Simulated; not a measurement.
## SrAlSi: computed DOS

```cif
data_structure
_symmetry_space_group_name_H-M 'P 1'
_symmetry_Int_Tables_number 1
_cell_length_a 4.2498
_cell_length_b 4.2498
_cell_length_c 4.7795
_cell_angle_alpha 90.000
_cell_angle_beta 90.000
_cell_angle_gamma 120.000
_cell_volume 74.76
loop_
_atom_site_label
_atom_site_type_symbol
_atom_site_fract_x
_atom_site_fract_y
_atom_site_fract_z
_atom_site_occupancy
Sr1 Sr 0.00000 0.00000 0.00000 1
Al1 Al 0.66667 0.33333 0.50000 1
Si1 Si 0.33333 0.66667 0.50000 1
```

The runs use the primitive cell with vectors (4.250, 0.000, 0.000), (-2.125, 3.680, 0.000), (0.000, 0.000, 4.779) Å, to which the k mesh refers.

The cell is the one relaxed in the Materials Project (mp-3698), not relaxed further here; entries there can be hypothetical.

The calculation used DFT, LDA, all-electron LAPW, scalar-relativistic.

Sampling and basis: a Γ-centred 9×9×7 k mesh, Fermi–Dirac smearing of 0.05 eV, basis error target 0.5 meV/atom, no spin polarisation.

States per eV and cell, averaged over 0.4 eV, from -5.8 to 2.0 eV, with energies (bin centres) from the Fermi level; empty bins are left out. 

```csv
E (eV),total
-5.7,1.37
-5.3,0.98
-4.9,0.58
-4.5,0.49
-4.1,0.50
-3.7,0.89
-3.3,1.06
-2.9,1.81
-2.5,1.63
-2.1,2.14
-1.7,2.66
-1.3,0.86
-0.9,0.47
-0.5,1.01
-0.1,1.35
0.3,1.42
0.7,0.95
1.1,1.45
1.5,2.28
1.9,1.07
```

The run behind this (3 atoms in its input) took 13 s on one thread (processor not recorded). The program was a development build.
